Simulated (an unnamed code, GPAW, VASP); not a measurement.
**One calculation of MgSe, 3 ways**

```
Se Mg
1.0
     0.00000    2.72550    2.72550
     2.72550    0.00000    2.72550
     2.72550    2.72550    0.00000
Se Mg
1 1
Direct
  0.50000 0.50000 0.50000
  0.00000 0.00000 0.00000
```

Alike in all runs: task single point; functional PBEsol; k mesh 8 × 8 × 8; occupations gaussian, width 0.1 eV; no spin polarisation; no spin-orbit coupling. Pressure is positive in compression and, in plane waves, holds the error of the finite cutoff.

| program and potentials | plane-wave cutoff (eV) | notes | band gap (eV) | pressure (GPa) |
| --- | --- | --- | --- | --- |
| VASP, PBE PAW files Mg, Se, 520 eV | 520 | potentials made for PBE; 4 valence electrons an atom on average | 1.76 | -0.11 |
| unnamed code, all-electron LAPW, scalar-relativistic | - | - | 1.77 | -0.05 |
| GPAW, PAW data sets generated for this functional | 800 | 8 valence electrons an atom on average | 1.78 | 0.00 |

The band gap spans 1.76 (VASP, PBE PAW files Mg, Se, 520 eV) to 1.78 eV (GPAW, PAW data sets generated for this functional), with all-electron results at 1.77. The pressure spans -0.11 (VASP, PBE PAW files Mg, Se, 520 eV) to 0.00 GPa (GPAW, PAW data sets generated for this functional), with all-electron results at -0.05. Spin-orbit coupling, left out here, moves the band edges of heavy atoms. The gap is indirect and read on the mesh alone.

Differences between rows come from potentials, basis sets and numerical settings, since the functional is the same but for its coding. Runs on potential files found faulty are left out.

The three treatments agree closely on the gap of rocksalt MgSe, from 1.76 to 1.78 eV, and all put the cell close to its PBEsol equilibrium volume. The all-electron value of 1.77 eV lies between the other two, so neither the frozen cores nor the use of PBE potentials with PBEsol matters much here. This is as expected for a compound whose band edges come from valence states, with the deeper shells largely inert.

The gap itself reflects charge transfer from Mg to the more electronegative Se: the upper valence band is mainly Se 4p, while the empty Mg 3s states contribute to the conduction band. Agreement between codes confirms the PBEsol result, not the true quasiparticle gap, which is probably clearly larger, because a semilocal Kohn–Sham gap lacks the derivative discontinuity of the exchange-correlation potential. Nor does a near-zero pressure establish rocksalt as the ground state, since the tetrahedrally coordinated polymorphs, known to be close competitors in MgSe, were not computed.

Time and hardware:

|  | VASP | unnamed code | GPAW |
| --- | --- | --- | --- |
| wall time | - | 3.8 s | - |
| run on | 1 core | 1 thread | 1 thread |
| processor | Intel Xeon Platinum 8559C (Emerald Rapids) | Arm Neoverse V2 | Arm Neoverse V1 |
| launch command | `mpirun -np 1 vasp_std > vasp.out` | `dft run input.yaml --threads 1 --pin off --max-ram 3072MiB --backend cpu --events-out ev --progress --plain --runs-dir out` | `gpaw-setup -f PBEsol Mg Se; OMP_NUM_THREADS=1 python run.py` |

Timed once on a shared host, so it is rough. A run may also have computed things that aren't shown. The unnamed code was a development build.
